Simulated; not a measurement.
A plane-wave DFT run (scalar-relativistic PAW potentials unless the input names others): input and command.

```yaml
crystal:
  lattice:
    - [6.6838, 0.0, 0.0]
    - [-3.3419, 5.7883405938, 0.0]
    - [0.0, 0.0, 3.6717]
  atoms:
    - { symbol: Zr, position: [0.58, 0.0, 0.5] }
    - { symbol: Zr, position: [0.42, 0.42, 0.5] }
    - { symbol: Zr, position: [0.0, 0.58, 0.5] }
    - { symbol: Si, position: [0.0, 0.0, 0.5] }
    - { symbol: Si, position: [0.3333333333, 0.6666666667, 0.0] }
    - { symbol: Si, position: [0.6666666667, 0.3333333333, 0.0] }
    - { symbol: Ru, position: [0.248, 0.0, 0.0] }
    - { symbol: Ru, position: [0.752, 0.752, 0.0] }
    - { symbol: Ru, position: [0.0, 0.248, 0.0] }
basis:
  ecutwfc: 420
kpoints:
  mp_grid: { grid: [6, 6, 10] }
hamiltonian:
  xc: pbe
  hubbard: { sites: [{ species: Zr, l: d, u_eff: 6.0 }], double_counting: fll }
scf:
  occupations: { method: gaussian, width: 0.1 }
output:
  forces: true
  eigenvalues: true
  stress: true
relax:
  adjacent_minimum: "off"
  f_tol: 0.01
  max_steps: 80
  cell: { stress_tol: 0.05 }
```

```bash
dft run input.yaml --threads 2 --pin off --max-ram 4096MiB --backend cpu --events-out ev --progress --plain --runs-dir out
```

Abridged log:
```
Basis set: ecut = 420 eV, 2809 PW (Γ), exchange–correlation on 90×90×50 points (8 copies of the dense FFT grid, shifted against one another)
Bands: 58, of which v1, the nominal top of the filled ones, is band 48 counted from 1 (47 counted from 0)
Symmetry: 12 space group operations
k-points: 42 of 360 (time reversal used)
SCF iter   1: F=—  HF=-32097.282519 eV  |F-HF|=—  |Δ(HF+E_count)|=         —  Δρ=1.90e-1  dr2=1.07e2  ethr=3.10e-3  ⟨swp⟩=5.8  Hψ=8631  notcnv=0
SCF iter   2: F=—  HF=-32085.619327 eV  |F-HF|=—  |Δ(HF+E_count)|=    1.17e1  Δρ=6.00e-2  dr2=7.23e0  ethr=3.10e-3  ⟨swp⟩=4.0  Hψ=6528  notcnv=0  defer=112
SCF iter   3: F=—  HF=-32085.030208 eV  |F-HF|=—  |Δ(HF+E_count)|=   5.89e-1  Δρ=2.37e-2  dr2=1.21e0  ethr=3.10e-3  ⟨swp⟩=2.4  Hψ=3906  notcnv=0  defer=118
SCF iter   4: F=—  HF=-32084.936333 eV  |F-HF|=—  |Δ(HF+E_count)|=   9.39e-2  Δρ=7.37e-3  dr2=1.54e-1  ethr=1.26e-3  ⟨swp⟩=3.0  Hψ=3868  notcnv=0  defer=118
SCF iter   5: F=—  HF=-32084.936610 eV  |F-HF|=—  |Δ(HF+E_count)|=   2.77e-4  Δρ=3.74e-3  dr2=5.02e-2  ethr=1.60e-4  ⟨swp⟩=1.2  Hψ=2707  notcnv=0  defer=114
SCF iter   6: F=—  HF=-32084.933117 eV  |F-HF|=—  |Δ(HF+E_count)|=   3.49e-3  Δρ=7.63e-4  dr2=7.25e-4  ethr=5.23e-5  ⟨swp⟩=2.0  Hψ=3001  notcnv=0  defer=114
SCF iter   7: F=—  HF=-32084.933573 eV  |F-HF|=—  |Δ(HF+E_count)|=   4.56e-4  Δρ=2.17e-4  dr2=5.11e-5  ethr=7.56e-7  ⟨swp⟩=2.0  Hψ=3407  notcnv=0  defer=114
SCF iter   8: F=—  HF=-32084.933630 eV  |F-HF|=—  |Δ(HF+E_count)|=   5.66e-5  Δρ=7.80e-5  dr2=1.40e-5  ethr=5.33e-8  ⟨swp⟩=2.0  Hψ=4338  notcnv=0  defer=114
   ...
SCF iter   5: F=—  HF=-32085.186585 eV  |F-HF|=—  |Δ(HF+E_count)|=   1.83e-7  Δρ=6.44e-6  dr2=9.36e-8  ethr=1.09e-9  ⟨swp⟩=2.0  Hψ=3542  notcnv=0
SCF iter   6: F=-32085.186585 eV  HF=-32085.186585 eV  |F-HF|=4.07e-9  |Δ(HF+E_count)|=   1.42e-8  Δρ=2.09e-6  dr2=9.72e-9  ethr=3.29e-11  ⟨swp⟩=4.0  Hψ=7688  notcnv=0
SCF 5 converged in 6 iterations: F = -32085.186585 eV  dr2 = 9.72e-9
relax step   5: F+E_penalty+E_count = -32085.18658452 eV  Δ(F+E_penalty+E_count) = -1.123e-4 eV  max|allowed force component| = 2.812e-3 eV/Å  Δτ_max = 0.0015 Å  P = -0.018 GPa  Ω = 148.818 Å³  energy of the carried Pulay correction = -1.936e-3 eV  (6 SCF iters, dr2 threshold 3.16e-8 eV, accepted)
Basis set: ecut = 420 eV, 2929 PW (Γ), exchange–correlation on 90×90×54 points (8 copies of the dense FFT grid, shifted against one another)
Initial wavefunctions: pseudopotential atomic-orbital guess (no wavefunctions were taken with the density)
SCF iter   1: F=—  HF=-32085.188584 eV  |F-HF|=—  |Δ(HF+E_count)|=         —  Δρ=1.35e-4  dr2=1.68e-6  ethr=3.62e-7  ⟨swp⟩=3.0  Hψ=14220  notcnv=0
SCF iter   2: F=—  HF=-32085.188618 eV  |F-HF|=—  |Δ(HF+E_count)|=   3.45e-5  Δρ=6.92e-5  dr2=4.52e-7  ethr=1.75e-9  ⟨swp⟩=2.5  Hψ=4299  notcnv=0
SCF iter   3: F=—  HF=-32085.188631 eV  |F-HF|=—  |Δ(HF+E_count)|=   1.21e-5  Δρ=9.04e-6  dr2=1.73e-7  ethr=4.71e-10  ⟨swp⟩=2.5  Hψ=4071  notcnv=0
SCF iter   4: F=—  HF=-32085.188631 eV  |F-HF|=—  |Δ(HF+E_count)|=   2.06e-8  Δρ=1.68e-6  dr2=1.52e-9  ethr=1.80e-10  ⟨swp⟩=2.0  Hψ=2995  notcnv=0
SCF iter   5: F=—  HF=-32085.188631 eV  |F-HF|=—  |Δ(HF+E_count)|=   1.32e-9  Δρ=3.23e-7  dr2=1.72e-10  ethr=1.58e-12  ⟨swp⟩=2.3  Hψ=4515  notcnv=0
SCF iter   6: F=-32085.188631 eV  HF=-32085.188631 eV  |F-HF|=5.46e-11  |Δ(HF+E_count)|=  3.27e-11  Δρ=1.57e-7  dr2=7.41e-11  ethr=1.00e-12  ⟨swp⟩=4.9  Hψ=8120  notcnv=0
SCF 6 converged in 6 iterations: F = -32085.188631 eV  dr2 = 7.41e-11
SCF converged after 6 iterations
Free energy (F): -32085.188631 eV
Harris-Foulkes:  -32085.188631 eV  (|F-HF|=5.46e-11)
Internal energy: -32085.160753 eV  (E = F + TS)
E sigma→0 (E₀):  -32085.174692 eV
Entropy (-TS):   -0.027878 eV (-3.098 meV/atom)
Fermi energy:    16.324655 eV
--- Forces (eV/Å), atoms counted from 1 ---
  atom   1  Zr     0.00109429     0.00000000     0.00000000
  atom   2  Zr    -0.00054714    -0.00094768     0.00000000
  atom   3  Zr    -0.00054714     0.00094768     0.00000000
  atom   4  Si     0.00000000     0.00000000     0.00000000
  atom   5  Si     0.00000000     0.00000000     0.00000000
  atom   6  Si     0.00000000     0.00000000     0.00000000
  atom   7  Ru    -0.00272928     0.00000000     0.00000000
  atom   8  Ru     0.00136464     0.00236363     0.00000000
  atom   9  Ru     0.00136464    -0.00236363     0.00000000
--- Stress (GPa, compression-positive) ---
       -0.039156       0.000000       0.000000
        0.000000      -0.039156       0.000000
        0.000000       0.000000       0.043764
  P = ⅓ Tr σ = -0.0115 GPa (-0.115 kbar)
Occupation matrices written to <dir>
--- Relaxed structure (5 steps of the walk, 5 accepted, 1 SCFs on fresh bases) ---
  F+E_penalty+E_count = -32085.18863053 eV   max|allowed force component| = 2.729e-3 eV/Å   (the final SCF, on the basis selected at the relaxed cell)
  cell:  # Å, volume = 148.8180 Å³
    - [6.71787781, 0.0, 0.0]
    - [-3.35893890, 5.81785284, 0.0]
    - [0.0, 0.0, 3.80768217]
  atoms:
    - { symbol: Zr, position: [0.58303498, 0.0, 0.5] }
    - { symbol: Zr, position: [0.41696501, 0.41696501, 0.5] }
    - { symbol: Zr, position: [0.0, 0.58303498, 0.5] }
    - { symbol: Si, position: [0.0, 0.0, 0.5] }
    - { symbol: Si, position: [0.33333333, 0.66666666, 0.0] }
    - { symbol: Si, position: [0.66666666, 0.33333333, 0.0] }
    - { symbol: Ru, position: [0.24540462, 0.0, 0.0] }
    - { symbol: Ru, position: [0.75459537, 0.75459537, 0.0] }
    - { symbol: Ru, position: [0.0, 0.24540462, 0.0] }
```

Apart from outputs and empty bands, the input differs from a reference run on usual settings in hamiltonian.hubbard: not typed → {"sites": [{"species": "Zr", "l": "d", "u_eff": 6.0}], "double_counting": "fll"}. The reference, at the same start, ended its own course with a relaxed volume of 16.04 Å³/atom, pressure 0.00 GPa, largest force 0.000 eV/Å, no gap on the mesh. This run converged in 43 SCF iterations over all its steps (reference: 42) with an energy at zero smearing 2.0 eV/atom above the reference's (the Hamiltonian itself differs), a relaxed volume of 16.54 Å³/atom, pressure -0.01 GPa, largest force 0.003 eV/Å, no gap on the mesh.

The run took 94 s on 2 threads of Intel(R) Xeon(R) 6975P-C (Granite Rapids) (shared host), peak memory 0.88 GiB.